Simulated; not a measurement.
A sound run on MnO2 (P-3m1), volume scaled by 1.12 (DFT, LDA, all-electron LAPW, scalar-relativistic):

```yaml
crystal:
  lattice:
    - [2.9665530707, 0.0, 0.0]
    - [-1.4832765353, 2.5691103209, 0.0]
    - [0.0, 0.0, 4.7785215322]
  atoms:
    - { symbol: Mn, position: [0.0, 0.0, 0.5], spin: 4.0 }
    - { symbol: O, position: [0.6666666667, 0.3333333333, 0.29370743] }
    - { symbol: O, position: [0.3333333333, 0.6666666667, 0.70629257] }
magnetization:
  spin_polarized: true
kpoints:
  mp_grid: { grid: [11, 11, 6] }
scf:
  occupations: { method: fermi_dirac, width: 0.03 }
  lower_state_search: "off"
hamiltonian:
  xc: lda
  pseudopotentials: { kind: all_electron, lapw: { basis_error: 0.001 } }
output:
  forces: true
  stress: true
  eigenvalues: false
  populations: true
```

It converged in 12 iterations. Site moments (μB): Mn1 2.84, O2 0.00, O3 0.00. Cell moment 3.00 μB. Pressure -24.53 GPa.

The input is then changed, output keys apart:

```diff
+  n_extra_bands: 32
```

Problem. What does the program do with it?

Solution. The run converged. Free energy -35542.4147 eV against -35542.4147 eV, cell moment 3.00 μB, pressure -24.53 GPa. The change did no harm here: the energy is that of the sound run to 1 meV per atom.
```
settings of this run that can trade accuracy for cost: output.eigenvalues: false. Do not mix this run's numbers with those of runs without the same settings; the input reference describes each key
Mn: projections on atomic orbitals take those of the free atom 1s2 2s2 2p6 3s2 3p6 3d5 4s2, of charge +0.00 (hamiltonian.pseudopotentials.projection_atoms)
O: projections on atomic orbitals take those of the free atom 1s2 2s2 2p4, of charge +0.00 (hamiltonian.pseudopotentials.projection_atoms)
LAPW: plane waves up to 10.458 Å⁻¹, error target 1.0e-3 eV per atom; small_component_spin mean_spin; O in spheres of 0.899 Å, 8 of its electrons in bands, Dirac shells []; Mn in spheres of 1.078 Å, 15 of its electrons in bands, Dirac shells [] (how accurate: hamiltonian.pseudopotentials.lapw.basis_error, Limitations)
scf.n_extra_bands = 32 over 16 filled bands (N_el = 31.0): the run solves 48 bands
Engine: dft
Pseudopotentials: kind: all_electron
Pseudopotential: Mn, LAPW, valence charge 15, lapw/all_electron/scalar/gaussian/Mn, Koelling and Harmon's equation, gaussian nucleus
Pseudopotential: O, LAPW, valence charge 8, lapw/all_electron/scalar/gaussian/O, Koelling and Harmon's equation, gaussian nucleus
Functional definition: SPW92
  exchange = slater_x
  correlation = pw_c
Crystal: 3 atoms, lattice volume = 36.419 Å³
Basis set: ecut = 416.6760103903582 eV, 699 PW (Γ), exchange–correlation at level 2
Bands: 48, of which v1, the nominal top of the filled ones, is band 16 counted from 1 (15 counted from 0)
Symmetry: 12 space group operations
Space group: P-3m1 (ITA 164), of the structure as read, at distance tolerance 3.3e-5 Å
Magnetic group: BNS 164.85 (UNI 1315), of the structure as read, at distance tolerance 3.3e-5 Å
k-points: 84 of 726
Non-local potential: Mn, projectors of the file, none
[...]
  E_atoms      = -35516.048988  (free atoms, spherical and without spin; not in F)
  Σ components = -35542.414723   (vs F -35542.414723, Δ=0.00e0)
  Basis errors (estimates in eV, not in F): energy 4.4e-4 per atom: plane waves 4.0e-4 (2.4e-4 summed), levels above the bands 0.0e0, relativity 8.3e-9, radial functions 4.0e-5, core shells 1.2e-6; eigenvalues (radial functions only) 1.3e-4; not estimated: angular momenta, meshes, grids; target (lapw.basis_error) 1.0e-3; muffin-tin radii O 0.899 Å, Mn 1.078 Å
--- Forces (eV/Å), atoms counted from 1 ---
  atom   1  Mn     0.00000000    -0.00000000     0.00000000
  atom   2  O      0.00000000     0.00000000     1.84214628
  atom   3  O     -0.00000000    -0.00000000    -1.84214628
  max |Σ_I F_I| component: 4.44e-16 eV/Å
--- Stress (GPa, compression-positive) ---
      -28.083547      -0.000000      -0.000000
       -0.000000     -28.083547      -0.000000
       -0.000000      -0.000000     -17.411304
  P = ⅓ Tr σ = -24.5261 GPa (-245.261 kbar)
--- Löwdin populations: 3 sites ---
  site symbol       q [e]    m [muB]
     0     Mn     23.5592     2.9468
     1      O      8.6581     0.0160
     2      O      8.6581     0.0160
  spilling = 0.003041 (of n_electrons = 41.000000)
settings of this run that can trade accuracy for cost: output.eigenvalues: false. Do not mix this run's numbers with those of runs without the same settings; the input reference describes each key
```

Of two timed runs behind this (inputs of 3 atoms), the shorter took 16 s of wall time and the longer 27 s, on 2 threads of Intel Xeon 6975P-C (Granite Rapids). Launch command: `dft run input.yaml --threads 2 --pin off --max-ram 6144MiB --backend cpu --events-out ev --progress --plain --runs-dir out`. The hosts were shared, so the times are rough. The program was a development build.
